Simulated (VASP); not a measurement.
Here is a VASP 6.6.1 calculation.

The input INCAR:

```
PREC = Accurate
ENCUT = 600
EDIFF = 1E-6
ISMEAR = 1
SIGMA = 0.1
LREAL = False
LASPH = True
NELM = 80
ALGO = Normal
ISIF = 3
LWAVE = False
LCHARG = False
GGA = PS
IBRION = 2
NSW = 90
EDIFFG = -0.01
KPAR = 4
```

KPOINTS

```
regular mesh
0
Gamma
  6 6 6
```

The input POSCAR:

```
Nb4GaSe8
1.0
    0.0000000000      5.2100000000      5.2100000000
    5.2100000000      0.0000000000      5.2100000000
    5.2100000000      5.2100000000      0.0000000000
Nb Ga Se
4 1 8
Direct
    0.3969000000      0.3969000000      0.3969000000
    0.8093000000      0.3969000000      0.3969000000
    0.3969000000      0.3969000000      0.8093000000
    0.3969000000      0.8093000000      0.3969000000
    0.0000000000      0.0000000000      0.0000000000
    0.6357000000      0.6357000000      0.6357000000
    0.0929000000      0.6357000000      0.6357000000
    0.6357000000      0.6357000000      0.0929000000
    0.6357000000      0.0929000000      0.6357000000
    0.1344000000      0.1344000000      0.1344000000
    0.5968000000      0.1344000000      0.1344000000
    0.1344000000      0.1344000000      0.5968000000
    0.1344000000      0.5968000000      0.1344000000
```

Potentials or basis: VASP PAW PBE potentials, release 64 (Nb_sv, Ga_d, Se).

Command:

```console
$ cat potpaw_PBE.64/Nb_sv/POTCAR potpaw_PBE.64/Ga_d/POTCAR potpaw_PBE.64/Se/POTCAR > POTCAR
$ mpirun -np 4 vasp_std > vasp.out
```

Estimate the relaxed volume.

21.41 Å³/atom.

Estimate the relaxed cell.

a = 7.329 Å, b = 7.329 Å, c = 7.329 Å, α = 60.00°, β = 60.00°, γ = 60.00°.

What does it give for the space group after relaxing (to 0.05 Å)?

F-43m (No. 216).

Final structure:
```cif
data_structure
_symmetry_space_group_name_H-M 'P 1'
_symmetry_Int_Tables_number 1
_cell_length_a 7.3292
_cell_length_b 7.3292
_cell_length_c 7.3292
_cell_angle_alpha 60.000
_cell_angle_beta 60.000
_cell_angle_gamma 60.000
_cell_volume 278.39
loop_
_atom_site_label
_atom_site_type_symbol
_atom_site_fract_x
_atom_site_fract_y
_atom_site_fract_z
_atom_site_occupancy
Nb1 Nb 0.39698 0.39698 0.39698 1
Nb2 Nb 0.80907 0.39698 0.39698 1
Nb3 Nb 0.39698 0.39698 0.80907 1
Nb4 Nb 0.39698 0.80907 0.39698 1
Ga1 Ga 0.00000 0.00000 0.00000 1
Se1 Se 0.63596 0.63596 0.63596 1
Se2 Se 0.09212 0.63596 0.63596 1
Se3 Se 0.63596 0.63596 0.09212 1
Se4 Se 0.63596 0.09212 0.63596 1
Se5 Se 0.13534 0.13534 0.13534 1
Se6 Se 0.59399 0.13534 0.13534 1
Se7 Se 0.13534 0.13534 0.59399 1
Se8 Se 0.13534 0.59399 0.13534 1
```

Caveat: the PAW data sets were made with another functional, which shifts forces and pressure a little.

The PBEsol cell relaxation behind this (13 atoms in its input) needed 7.5 min on 4 MPI ranks of AMD EPYC 9R45 (Zen 5). The host was shared with other jobs, which can slow a run.
